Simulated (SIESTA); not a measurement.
# NbRu: equation of state with PBEsol

The system is NbRu.

```xyz
2
Lattice="3.0000 0.0000 0.0000 0.0000 3.0000 0.0000 0.0000 0.0000 3.3800" Properties=species:S:1:pos:R:3 pbc="T T T"
Ru    1.5000    1.5000    1.6900
Nb    0.0000    0.0000    0.0000
```

| Quantity | Value |
| --- | --- |
| Program | SIESTA 5.4.2 |
| Task | equation of state |
| Functional | PBEsol |
| Potentials or basis | PseudoDojo 0.4 standard (PBEsol files) |
| Basis | DZP (energy shift 0.003 Ry; two zetas on semicore shells) |
| Grid cutoff | 800 Ry |
| Energy shift | 0.003 Ry |
| k mesh | 9 × 9 × 8 |
| Occupations | fermi-dirac, width 0.05 eV |
| Spin | no spin polarisation |

```
Equilibrium volume                        : 15.65 Å³/atom
Bulk modulus at fixed shape and positions : 255 GPa
Pressure derivative of the bulk modulus   : 4.3
```

Energy against volume, from the lowest point:
```tsv
volume (Å³/atom)	energy (meV/atom)
14.297	108.14
14.602	62.25
14.906	29.68
15.210	9.33
15.514	0.00
15.818	0.48
16.123	9.81
```

All runs of the series together: 10 min on 1 thread of Intel(R) Xeon(R) 6975P-C (Granite Rapids), on a shared host.

Caveat: the cell was scaled at fixed shape and fractional positions, which overstates the stiffness of a crystal with free parameters, most of all of layers and chains; the basis of atomic orbitals isn't converged, which shifts pressures, moduli and gaps.
